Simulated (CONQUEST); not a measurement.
The system is Pd.

```
Pd
1.0
     2.75277    0.00000    0.00000
     0.00000    2.75277    0.00000
     0.00000    0.00000    3.89300
Pd
2
Direct
  0.00000 0.00000 0.00000
  0.50000 0.50000 0.50000
```

```yaml
Program: CONQUEST 1.3
Task: single point
Functional: PBE
Potentials_or_basis: PseudoDojo NC PBE, DZ, grid cutoff 120 Ha
k_mesh: 8 × 8 × 6
Occupations: fermi-dirac, width 0.05 eV
Spin: no spin polarisation
```

On this cell: pressure 6.6 GPa; largest force zero by symmetry; band gap on the k mesh none (metal or under the smearing width).

The same run follows on a disturbed copy (atoms of the box moved at random, drawn with an rms of 0.05 Å):

```xyz
2
Lattice="2.7528 0.0000 0.0000 0.0000 2.7528 0.0000 0.0000 0.0000 3.8930" Properties=species:S:1:pos:R:3 pbc="T T T"
Pd    0.0301    0.0102   -0.0031
Pd    1.3612    1.3597    1.9021
```

Q: What changes?

A: The energy (extrapolated to zero smearing) moves by +9.3 meV/atom; pressure 7.1 GPa; largest force 0.643 eV/Å; band gap on the k mesh none (metal or under the smearing width).

Forces in eV/Å, atoms in the order of the input:
```
Pd  -0.264 -0.160 -0.565
Pd   0.268  0.162  0.551
```

Caveats: the atomic basis is small; the basis of atomic orbitals isn't converged, which shifts pressures, moduli and gaps; the run breaks the cell's symmetry a little (some runs); the box holds several primitive cells, so bands are folded and the points are those of the box's own zone (some runs).

Of two timed runs behind this (PBE single point), the shorter took 32 s of wall time and the longer 36 s, on one thread of Intel Xeon 6975P-C (Granite Rapids). Launch command: `Conquest`. The hosts were shared with other jobs.
